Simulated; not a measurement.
Runs of the program on VClO. The structure is orthorhombic, space group Pmmn (No. 59). Conventional cell: a = 3.300 Å, b = 3.780 Å, c = 7.910 Å, α = 90.00°, β = 90.00°, γ = 90.00°. V (site symmetry mm2) is surrounded by 4 O at 1.97 to 2.08 Å. Cl (site symmetry mm2) is surrounded by 2 V at 2.36 Å. Around O (site symmetry mm2) lie 4 V at 1.97 to 2.08 Å.

```csv
spin,k mesh,gap on the mesh (eV),pressure (GPa),moment (μB),largest force (eV/Å)
"non-collinear, random start",6 × 5 × 3,none,-2.8,4.00,(a)
"collinear, random start",8 × 7 × 4,none,-2.8,4.00,0.29
"collinear, ferromagnetic start",8 × 7 × 4,none,-2.8,4.00,0.29
off,8 × 7 × 4,none,-6.5,-,0.67
```

Alike in all rows: task single point; level PBEsol; potentials or basis built-in PAW; cell as given; cutoff (eV) 420; smearing fermi-dirac 0.05 eV.

Problem. Estimate the missing entries.

Solution. (a) 0.33.

Caveats: semilocal functionals often make such compounds metallic where correlation or magnetic order opens a gap, which also shifts bond lengths; the PAW data sets come from PBE, with cores solved anew for the run's functional, which leaves a small shift of forces and pressure; the starting moments weren't kept (some runs).

A gap of «none» marks a metal or a gap under the smearing width.

Run times: 4 timed runs behind this (PBEsol single point; inputs of 6 atoms) took 4.7 s to 1.9 min of wall time each, on 2 threads of Arm Neoverse V2. Launch command: `dft run input.yaml --threads 2 --pin off --max-ram 5632MiB --backend cpu --events-out ev --progress --plain --runs-dir out`. The hosts were shared, and the program was a development build.
